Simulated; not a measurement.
# PtRh under pressure: fit and missing row

PtRh, R-3m, a = 2.726 Å, c = 13.302 Å. The structure is a Materials Project entry; whether it is the stable form wasn't checked. The program: PBEsol, PAW, 420 eV, Γ-centred 18×18×18 mesh on 2 atoms, Gaussian smearing 0.10 eV; no spin polarisation. Cell and atoms are relaxed at each pressure, and no other structure is tried, so the rows at high pressure may lie past a change of phase.

| V (Å³/atom) | P (GPa) |
| --- | --- |
| ? | 59.95 |
| 13.137 | 29.99 |
| 13.635 | 15.00 |
| 13.911 | 8.00 |
| 14.131 | 2.99 |
| 14.272 | 0.01 |
| 14.424 | -2.99 |

Q: Take V0 = 14.272 Å³/atom, count pressures from its P0 = 0.01 GPa, fit the third-order Birch–Murnaghan form to the other rows, and predict the missing volume.

A: With the Eulerian strain f = ½[(V0/V)^(2/3) − 1] and y = (P − P0)/[3f(1 + 2f)^(5/2)], the form is the line y = B0 + 1.5 B0 (B0′ − 4) f. Rows (f, y): 0.02840, 306.5; 0.01545, 299.7; 0.00861, 296.4; 0.00332, 294.3; -0.00352, 289.2. Means f = 0.01045, y = 297.22; Σ(Δf)² = 0.0005966, ΣΔfΔy = 0.3133; the slope is their ratio. y = 291.7 + 525.2 f GPa, so B0 = 291.7 GPa and B0′ = 4 + 2 × (525.2)/(3 × 291.7) = 5.20. P = 59.95 GPa is met at f = 0.04963 (y = 317.77), so V = V0 (1 + 2f)^(−3/2) = 12.383 Å³/atom. The run gave 12.379 Å³/atom, so the fit is 0.004 Å³/atom too high, a small miss on the scale of the series. The form still works here, 91 % of the fitted range beyond its end.

Spin–orbit coupling is left out, which can shift energies with elements as heavy as these.

Timing: 7 of the runs behind this (inputs of 2 atoms) needed 58 to 92 s of wall time each (median 60 s), on one thread (processor not recorded). For example: PBEsol cell relaxation, 92 s. The program was a development build.
